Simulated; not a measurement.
Input and command of a calculation (plane waves; scalar-relativistic PAW potentials unless the input names others):

```yaml
crystal:
  lattice:
    - [5.66488508, -5.66488508, 5.66488508]
    - [5.66488508, 5.66488508, -5.66488508]
    - [-5.66488508, 5.66488508, 5.66488508]
  atoms:
    - { symbol: Zn, position: [0.4951585143, 0.4995079585, -0.0008967288] }
    - { symbol: Zn, position: [0.7495686952, 0.2495545177, -0.0001495259] }
    - { symbol: Zn, position: [-0.0001310507, 0.7500722693, 0.2453098561] }
    - { symbol: Zn, position: [-0.0002749603, -0.0049505072, 0.0001008469] }
    - { symbol: Zn, position: [0.2493571844, 0.5006707578, 0.2453301461] }
    - { symbol: Zn, position: [0.4990985104, 0.2445842384, 0.2497644703] }
    - { symbol: Zn, position: [0.7492626537, 0.7491673924, 0.4994839688] }
    - { symbol: Zn, position: [0.7432144446, -0.0014581302, 0.2486335368] }
    - { symbol: Zn, position: [0.0051378042, 0.5047165804, 0.5051493612] }
    - { symbol: Zn, position: [0.2491683279, 0.2491907233, 0.4995865971] }
    - { symbol: Zn, position: [0.4942358004, 0.7490591675, 0.7493933034] }
    - { symbol: Zn, position: [0.4991721793, -0.000343164, 0.4951141927] }
    - { symbol: Zn, position: [0.7553606365, 0.5042842895, 0.7543424592] }
    - { symbol: Zn, position: [0.0036764055, 0.2537748941, 0.7533335856] }
    - { symbol: Zn, position: [0.2494602711, -0.0058999073, 0.7505715324] }
    - { symbol: Se, position: [0.4925136122, -0.0065747446, 0.2438896298], spin: 0.5 }
    - { symbol: Se, position: [0.7490186265, 0.7494009021, 0.2488037802] }
    - { symbol: Se, position: [-2.41406e-05, 0.5004593306, 0.2502804793] }
    - { symbol: Se, position: [0.249405957, -0.0012528813, 0.5002196664] }
    - { symbol: Se, position: [0.2494126724, 0.2499251932, 0.2489606942] }
    - { symbol: Se, position: [0.4988477871, 0.749727645, 0.4994577687] }
    - { symbol: Se, position: [0.7500730789, 0.4989632996, 0.4998069474] }
    - { symbol: Se, position: [8.21472e-05, -0.0002489143, 0.7504495602] }
    - { symbol: Se, position: [-0.0018415163, 0.2491084177, 0.4990124872] }
    - { symbol: Se, position: [0.2498824468, 0.7490115686, 0.7569655796], spin: 0.5 }
    - { symbol: Se, position: [0.50062484, 0.5001461728, 0.7501006753] }
    - { symbol: Se, position: [0.7488497782, -0.0015469836, -0.0006109681] }
    - { symbol: Se, position: [0.749840858, 0.2496870473, 0.7492672671] }
    - { symbol: Se, position: [0.0059387918, 0.7501518139, 0.0004151337], spin: 0.5 }
    - { symbol: Se, position: [0.2494332193, 0.5041364414, -0.0010602229], spin: 0.5 }
    - { symbol: Se, position: [0.4986562466, 0.2491209881, -0.0001564006] }
  host:
    lattice:
      - [0.0, 2.83244254, 2.83244254]
      - [2.83244254, 0.0, 2.83244254]
      - [2.83244254, 2.83244254, 0.0]
    atoms:
      - { symbol: Zn, position: [0.0, 0.0, 0.0] }
      - { symbol: Se, position: [0.25, 0.25, 0.25] }
basis:
  ecutwfc: 500
  xc_grid: 3
kpoints:
  mp_grid: { grid: [2, 2, 2], shift: [0.5, 0.5, 0.5] }
hamiltonian:
  xc: scan0x
scf:
  occupations: { method: gaussian, width: 0.01 }
  max_iter: 50
output:
  forces: true
  eigenvalues: true
magnetization:
  spin_polarized: true
```

```bash
dft run input.yaml --threads 8 --pin off --max-ram 20480MiB --backend cpu --events-out ev --progress --plain --runs-dir out
```

What will the program do with this input?

The program refuses it, because of an unknown functional (hamiltonian.xc: "r2scan" → "scan0x"). With the sound run's settings it is accepted.

Abridged log:
```
Error: YAML parse error: error: line 52 column 7: hamiltonian.xc: unknown variant `scan0x`, expected one of `lda`, `lda-pw`, `pw92`, `pbe`, `pbesol`, `rpbe`, `revpbe`, `blyp`, `pbe0`, `revpbe0`, `b3lyp`, `b3lyp5`, `hse06`, `wpbeh`, `hiss`, `lc_wpbe`, `cam_b3lyp`, `hf`, `r2scan`, `r2scanh`, `r2scan0`, `r2scan50`
  --> <input>:52:7
   |
50 |   mp_grid: { grid: [2, 2, 2], shift: [0.5, 0.5, 0.5] }
51 | hamiltonian:
52 |   xc: scan0x
   |       ^ hamiltonian.xc: unknown variant `scan0x`, expected one of `lda`, `lda-pw`, `pw92`, `pbe`, `pbesol`, `rpbe`, `revpbe`, `blyp`, `pbe0`, `revpbe0`, `b3lyp`, `b3lyp5`, `hse06`, `wpbeh`, `hiss`, `lc_wpbe`, `cam_b3lyp`, `hf`, `r2scan`, `r2scanh`, `r2scan0`, `r2scan50`
53 | scf:
54 |   occupations: { method: gaussian, width: 0.01 }
   |
```